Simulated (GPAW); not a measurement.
# Cr (Im-3m) in GPAW: notebook

Aim: see how the results for Cr move with the level of theory and the settings. Levels: PBEsol, PBE. Tasks: single point.

Program: GPAW 26.7.0. These are calculated values, not measurements. Logs are shortened: lines on timing, memory, paths and dates and some standing lists are left out, and cuts for length are marked. The log counts tension as positive stress, the text compression.

## (1) The structure

Symmetry: Im-3m, No. 229, cubic system. Conventional cell: a = 2.969 Å, b = 2.969 Å, c = 2.969 Å, α = 90.00°, β = 90.00°, γ = 90.00°. Around Cr (site symmetry m-3m) lie 8 Cr at 2.57 Å.

## (2) Single point, PBEsol

run.py reads:

```python
from ase import Atoms
from ase.dft.bandgap import bandgap
from ase.io import write
from ase.units import GPa
from gpaw import GPAW, PW, setup_paths

setup_paths.insert(0, '.')

atoms = Atoms(['Cr', 'Cr'],
              cell=[[-2.9688993552, 2.9688993552, 2.9688993552],
                    [1.4844496776, -1.4844496776, 1.4844496776],
                    [1.4844496776, 1.4844496776, -1.4844496776]],
              scaled_positions=[[0.0, 0.0, 0.0],
                                [0.5, 0.0, 0.0]],
              pbc=True)

calc = GPAW(mode=PW(600),
            xc='PBEsol',
            kpts={'size': (12, 12, 12), 'gamma': True},
            occupations={'name': 'fermi-dirac', 'width': 0.05},
            nbands=17,
            convergence={'density': 1e-05, 'energy': 1e-05},
            maxiter=150,
            txt='gpaw.txt')
atoms.calc = calc
energy = atoms.get_potential_energy()
forces = atoms.get_forces()
stress = atoms.get_stress()
calc.write('gs.gpw')
write('result.traj', atoms)
print(f'Energy: {energy:.6f} eV')
print('Forces (eV/A):')
print(forces.round(4))
print('Stress (GPa):', (stress / GPa).round(3))
print('Fermi level:', round(calc.get_fermi_level(), 4), 'eV')
print(f'Gap: {bandgap(calc)[0]:.4f} eV, direct: {bandgap(calc, direct=True)[0]:.4f} eV')
```

Potentials or basis: PAW data sets generated in the run's folder for this functional, pw.

Run with:

```console
gpaw-setup -f PBEsol Cr
OMP_NUM_THREADS=1 python run.py
```

gpaw.txt:

```text
__  _  _
 | _ |_)|_||  |
 |__||  | ||/\| - 26.7.0

Input parameters:
  mode=PW(ecut=600.0),
  convergence={'density': 1e-05, 'energy': 1e-05},
  kpts=MonkhorstPack(size=(12, 12, 12), gamma=True),
  maxiter=150,
  nbands=17,
  occupations=Occupations(name='fermi-dirac', width=0.05),
  xc=XC(name='PBEsol')

Diagonalizing LCAO Hamiltonian
Converting LCAO to pw mode

        Cr

          Cr

Atoms  # Å, Bohr magnetons
|   | symbol |         x |        y |        z |    initial magnetic moments |
|---|--------|-----------|----------|----------|-----------------------------|
| 0 |     Cr |  0.000000 | 0.000000 | 0.000000 | ( 0.0000,  0.0000,  0.0000) |
| 1 |     Cr | -1.484450 | 1.484450 | 1.484450 | ( 0.0000,  0.0000,  0.0000) |

Unit cell  # Å
| periodic |         x |         y |         z |  lengths |     angles |
|----------|-----------|-----------|-----------|----------|------------|
|      yes | -2.968899 |  2.968899 |  2.968899 | 5.142285 | 109.471221 |
|      yes |  1.484450 | -1.484450 |  1.484450 | 2.571142 | 109.471221 |
|      yes |  1.484450 |  1.484450 | -1.484450 | 2.571142 | 109.471221 |

Number of symmetries: 4
Symmetry operations  # r_c * U_cc + t_c -> r_c
|   | kind |            matrix            |
|---|------|------------------------------|
| 0 |  E   |  1, 0, 0,  0, 1, 0,  0, 0, 1 |
| 1 |  σ   |  1, 0, 0,  0, 0, 1,  0, 1, 0 |
| 2 |  C2  | -1, 0, 0,  0, 0,-1,  0,-1, 0 |
| 3 |  i   | -1, 0, 0,  0,-1, 0,  0, 0,-1 |

BZ-sampling:
  Number of BZ points: 1728
  Number of IBZ points: 476

  Monkhorst-Pack size: [12, 12, 12]
  Monkhorst-Pack shift: [0.041666666666666664, 0.041666666666666664, 0.041666666666666664]

K-points  # in reciprocal-cell coordinates
|     |                                coordinates |     weight |
|-----|--------------------------------------------|------------|
|   0 | ( -0.00000000,  -0.00000000,  -0.00000000) | 0.00057870 |
|   1 | ( -0.00000000,   0.08333333,  -0.08333333) | 0.00115741 |
|   2 | ( -0.00000000,   0.08333333,  -0.00000000) | 0.00231481 |
|   3 | ( -0.00000000,   0.08333333,   0.08333333) | 0.00115741 |
|   4 | ( -0.00000000,   0.16666667,  -0.16666667) | 0.00115741 |
|   5 | ( -0.00000000,   0.16666667,  -0.08333333) | 0.00231481 |
|   6 | ( -0.00000000,   0.16666667,  -0.00000000) | 0.00231481 |
|   7 | ( -0.00000000,   0.16666667,   0.08333333) | 0.00231481 |
|   8 | ( -0.00000000,   0.16666667,   0.16666667) | 0.00115741 |
|   9 | ( -0.00000000,   0.25000000,  -0.25000000) | 0.00115741 |
| ... |                                            |            |
| 475 | (  0.50000000,   0.50000000,   0.50000000) | 0.00057870 |

Plane wave coefficients: 902
Cutoff: 600.0 eV

Spin-components: 1 (collinear spins)
Bands:           17
Projectors:      12
Spin-degeneracy: 2
Datatype:        complex128

Parallelization:
  kpt:    1
  domain: 1
  band:   1

Density:
  Valence electrons: 12.0
  Components: 1
  Grid points: [30 15 15]
  Charge: 0.0  # |e|

Potential:
  Grid points: [30 15 15]

species:
  Cr:
    name:    Chromium
    Z:       24.0
    valence: 6
    core:    18
    charge:  0.0  # [|e|]
    compensation charges:
      type: gauss
      rc: 0.35  # [Å]
      lmax: 2
    cutoffs:
      filter: 2.14  # [Å]
      core: 3.04  # [Å]
    projectors
    | kind |    occ | energy [eV] | rcut [Å] |
    |------|--------|-------------|----------|
    |   4s |  1.000 |      -4.015 |    1.164 |
    |   4p |  0.000 |      -0.955 |    1.217 |
    |   3d |  5.000 |      -2.928 |    1.111 |
    |    s |        |      23.196 |    1.164 |
    |    p |        |      26.257 |    1.217 |
    |    d |        |      24.283 |    1.111 |

    Using partial waves for Cr as LCAO basis

Reference energy: -57106.248222  # eV

eigensolver:
  PPCG
  Converge bands: occupied
  niter=2

density mixing:
  MSR1-Mixer
  Pratt-step length: 0.05
  Maximum mixing coefficient: 0.75
  Old densities: 10
  SVD Regularization: 0.005
  Good broyden scale: 1.0
  Trust region scale: 1.0
  Backstep threshold: 4.0
  History deletion threshold: 6.0
  Fourier metric: weight=20.0, sigma=0.015

occupation numbers:
  Fermi-Dirac:
    width: 0.0500  # eV

poisson solver:
  ecut: 4800.0  # eV

xc functional:
  name: PBEsol with 2 nearest neighbor stencil

convergence criteria:
- Maximum integral of absolute [dens]ity change: 1e-05 electrons / valence electron
- Maximum [total energy] change in last 3 cyles: 1e-05 eV / valence electron
- Maximum integral of absolute [eigenst]ate change: 4e-08 eV^2 / valence electron
maximum number of iterations: 150

SCF iterations
|iter     | |      energy | eigst |  dens |
|---------|-|-------------|-------|-------|
|iter:   1| |  -24.189656 | +0.58 |       |
|iter:   2| |  -23.085403 | -1.70 | -0.47 |
|iter:   3| |  -19.803909 | -0.18 | -0.53 |
|iter:   4| |  -19.725046 | -1.65 | -1.36 |
|iter:   5| |  -19.727267 | -2.35 | -1.84 |
|iter:   6| |  -19.734383 | -3.09 | -2.16 |
|iter:   7| |  -19.725734 | -3.65 | -1.68 |
|iter:   8| |  -19.725731 | -5.06 | -3.32 |
|iter:   9| |  -19.725722c| -5.82 | -3.41 |
|iter:  10| |  -19.725722c| -6.48 | -4.05 |
|iter:  11| |  -19.725722c| -7.23 | -4.74 |
|iter:  12| |  -19.725722c| -7.73c| -5.50c|

Converged in 12 steps
Energy contributions relative to reference atoms: (reference = -57106.248222)

Energy contributions:
  Kinetic:         -52.480358
  Coulomb:          36.897253
  Zero:              0.392716
  External:          0.000000
  Xc:               -4.529423
  Entropy:          -0.011824
  Spinorbit:         0.000000
  ----------------------------
  Free energy:     -19.731634
  Extrapolated:    -19.725722

dipole moment: (-7.366039, -7.366004, -7.366004)  # |e|*Ang

Fermi level: 9.379
Eigenvalues  # (at kpt = [-0.000, -0.000, -0.000])
| band index |      eig [eV] | occ [0-2] |
|------------|---------------|-----------|
|          0 |         2.063 |     2.000 |
|          1 |         5.601 |     2.000 |
|          2 |         7.368 |     2.000 |
|          3 |         8.630 |     2.000 |
|          4 |         8.635 |     2.000 |
|          5 |         8.639 |     2.000 |
|          6 |        10.304 |     0.000 |
|          7 |        10.307 |     0.000 |
|          8 |        10.307 |     0.000 |
|          9 |        10.311 |     0.000 |
|         10 |        10.568 |     0.000 |
|         11 |        11.744 |     0.000 |
|         12 |        17.902 |     0.000 |
|         13 |        20.928 |     0.000 |
|        ... |               |           |
|         16 |        21.174 |     0.000 |

No gap
No difference between direct/indirect transitions

Forces  # eV/Ang
|       x |        y |       z |
|---------|----------|---------|
| 0.00000 |  0.00000 | 0.00000 |  # Cr   0
| 0.00000 | -0.00000 | 0.00000 |  # Cr   1

Stress tensor  # eV/Ang^3
|        x |         y |         z |
|----------|-----------|-----------|
| 0.202605 |  0.000000 |  0.000000 |
| 0.000000 |  0.202556 | -0.001138 |
| 0.000000 | -0.001138 |  0.202556 |

# Writing to gs.gpw (mode='')
```

It took 3.7 min on 1 thread of Intel Xeon Platinum 8259CL at 2.50GHz (Skylake/Cascade Lake), shared host; peak memory 0.32 GiB.

What came out:

| Item | Value |
| --- | --- |
| Free energy | -19.7316 eV |
| Pressure | -32.5 GPa |
| Band gap on the k mesh | none (metal or under the smearing width) |

Levels at points of the mesh, in eV from the Fermi level:
```tsv
k point	band 3	band 4	band 5	band 6	band 7	band 8	band 9	band 10
(0.00, 0.00, 0.00)	-2.01	-0.75	-0.74	-0.74	0.92	0.93	0.93	0.93
(0.00, 0.50, 0.00)	-2.02	-2.02	0.92	0.92	0.93	0.93	1.19	1.19
(0.00, 0.50, 0.50)	-3.56	-2.02	0.92	0.94	1.19	2.04	2.05	2.05
(0.50, 0.00, 0.00)	-1.41	-1.41	-1.02	-1.02	0.64	0.64	0.67	0.67
(0.50, 0.50, 0.00)	-2.00	-2.00	-1.40	-1.40	0.76	0.76	1.31	1.31
(0.50, 0.50, 0.50)	-2.35	-2.35	-0.39	-0.39	0.33	0.33	2.21	2.21
```

Caveat: the pressure on the cell as given is tens of GPa; the run breaks the cell's symmetry a little; the run has no spin polarisation.

## (3) Single point, PBE, collinear spin, antiferromagnetic start

run.py reads:

```python
from ase.dft.bandgap import bandgap
from ase.io import read, write
from ase.units import GPa
from gpaw import GPAW, PW

atoms = read('Cr.cif')
atoms.set_initial_magnetic_moments([4.0, -4.0])

calc = GPAW(mode=PW(500),
            xc='PBE',
            kpts={'size': (7, 7, 7), 'gamma': True},
            occupations={'name': 'fermi-dirac', 'width': 0.05},
            nbands=17,
            maxiter=120,
            txt='gpaw.txt')
atoms.calc = calc
energy = atoms.get_potential_energy()
forces = atoms.get_forces()
stress = atoms.get_stress()
calc.write('gs.gpw')
write('result.traj', atoms)
print(f'Energy: {energy:.6f} eV')
print('Forces (eV/A):')
print(forces.round(4))
print('Stress (GPa):', (stress / GPa).round(3))
print('Moments:', calc.get_magnetic_moments().round(3))
print('Fermi level:', round(calc.get_fermi_level(), 4), 'eV')
print(f'Gap: {bandgap(calc)[0]:.4f} eV, direct: {bandgap(calc, direct=True)[0]:.4f} eV')
```

Cr.cif reads:

```cif
data_Cr
_cell_length_a 2.96889936
_cell_length_b 2.96889936
_cell_length_c 2.96889936
_cell_angle_alpha 90.00000000
_cell_angle_beta 90.00000000
_cell_angle_gamma 90.00000000
_space_group_name_H-M_alt 'Im-3m'
_space_group_name_Hall '-I 4 2 3'
_space_group_IT_number 229
loop_
_space_group_symop_operation_xyz
'x,y,z'
'-x,-y,-z'
'-y,x,z'
'y,-x,-z'
'-x,-y,z'
'x,y,-z'
'y,-x,z'
'-y,x,-z'
'x,-y,-z'
'-x,y,z'
'-y,-x,-z'
'y,x,z'
'-x,y,-z'
'x,-y,z'
'y,x,-z'
'-y,-x,z'
'z,x,y'
'-z,-x,-y'
'z,-y,x'
'-z,y,-x'
'z,-x,-y'
'-z,x,y'
'z,y,-x'
'-z,-y,x'
'-z,x,-y'
'z,-x,y'
'-z,-y,-x'
'z,y,x'
'-z,-x,y'
'z,x,-y'
'-z,y,x'
'z,-y,-x'
'y,z,x'
'-y,-z,-x'
'x,z,-y'
'-x,-z,y'
'-y,z,-x'
'y,-z,x'
'-x,z,y'
'x,-z,-y'
'-y,-z,x'
'y,z,-x'
'-x,-z,-y'
'x,z,y'
'y,-z,-x'
'-y,z,x'
'x,-z,y'
'-x,z,-y'
'x+1/2,y+1/2,z+1/2'
'-x+1/2,-y+1/2,-z+1/2'
'-y+1/2,x+1/2,z+1/2'
'y+1/2,-x+1/2,-z+1/2'
'-x+1/2,-y+1/2,z+1/2'
'x+1/2,y+1/2,-z+1/2'
'y+1/2,-x+1/2,z+1/2'
'-y+1/2,x+1/2,-z+1/2'
'x+1/2,-y+1/2,-z+1/2'
'-x+1/2,y+1/2,z+1/2'
'-y+1/2,-x+1/2,-z+1/2'
'y+1/2,x+1/2,z+1/2'
'-x+1/2,y+1/2,-z+1/2'
'x+1/2,-y+1/2,z+1/2'
'y+1/2,x+1/2,-z+1/2'
'-y+1/2,-x+1/2,z+1/2'
'z+1/2,x+1/2,y+1/2'
'-z+1/2,-x+1/2,-y+1/2'
'z+1/2,-y+1/2,x+1/2'
'-z+1/2,y+1/2,-x+1/2'
'z+1/2,-x+1/2,-y+1/2'
'-z+1/2,x+1/2,y+1/2'
'z+1/2,y+1/2,-x+1/2'
'-z+1/2,-y+1/2,x+1/2'
'-z+1/2,x+1/2,-y+1/2'
'z+1/2,-x+1/2,y+1/2'
'-z+1/2,-y+1/2,-x+1/2'
'z+1/2,y+1/2,x+1/2'
'-z+1/2,-x+1/2,y+1/2'
'z+1/2,x+1/2,-y+1/2'
'-z+1/2,y+1/2,x+1/2'
'z+1/2,-y+1/2,-x+1/2'
'y+1/2,z+1/2,x+1/2'
'-y+1/2,-z+1/2,-x+1/2'
'x+1/2,z+1/2,-y+1/2'
'-x+1/2,-z+1/2,y+1/2'
'-y+1/2,z+1/2,-x+1/2'
'y+1/2,-z+1/2,x+1/2'
'-x+1/2,z+1/2,y+1/2'
'x+1/2,-z+1/2,-y+1/2'
'-y+1/2,-z+1/2,x+1/2'
'y+1/2,z+1/2,-x+1/2'
'-x+1/2,-z+1/2,-y+1/2'
'x+1/2,z+1/2,y+1/2'
'y+1/2,-z+1/2,-x+1/2'
'-y+1/2,z+1/2,x+1/2'
'x+1/2,-z+1/2,y+1/2'
'-x+1/2,z+1/2,-y+1/2'
loop_
_atom_site_label
_atom_site_type_symbol
_atom_site_symmetry_multiplicity
_atom_site_Wyckoff_symbol
_atom_site_fract_x
_atom_site_fract_y
_atom_site_fract_z
_atom_site_occupancy
Cr1 Cr 2 a 0.0000000000 0.0000000000 0.0000000000 1
```

Potentials or basis: GPAW PAW data sets (gpaw-data 1.2.1), pw.

Run with:

```console
OMP_NUM_THREADS=1 python run.py
```

It took 23 s on 1 thread of Intel Xeon at 2.50GHz (Skylake/Cascade Lake), shared host; peak memory 0.14 GiB.

It converged, with:

- Free energy: -18.7102 eV
- Pressure: -10.9 GPa
- Band gap on the k mesh: none (metal or under the smearing width)
- Net moment: 0.00 μB per cell
- Site moments: Cr +1.88, -1.88 μB

Levels at points of the mesh, in eV from the Fermi level:
Spin up:
```csv
k point,band 2,band 3,band 4,band 5,band 6,band 7,band 8,band 9,band 10,band 11
"(0.00, 0.00, 0.00)",-3.67,-3.67,-0.98,-0.98,-0.98,1.16,1.16,2.48,2.48,2.48
```
Spin down:
| k point | band 3 | band 4 | band 5 | band 6 | band 7 | band 8 | band 9 | band 10 |
| --- | --- | --- | --- | --- | --- | --- | --- | --- |
| (0.00, 0.00, 0.00) | -3.67 | -0.98 | -0.98 | -0.98 | 1.16 | 1.16 | 2.48 | 2.48 |

Caveat: the cutoff is short for stress and forces, so pressures can be off by a GPa or more.
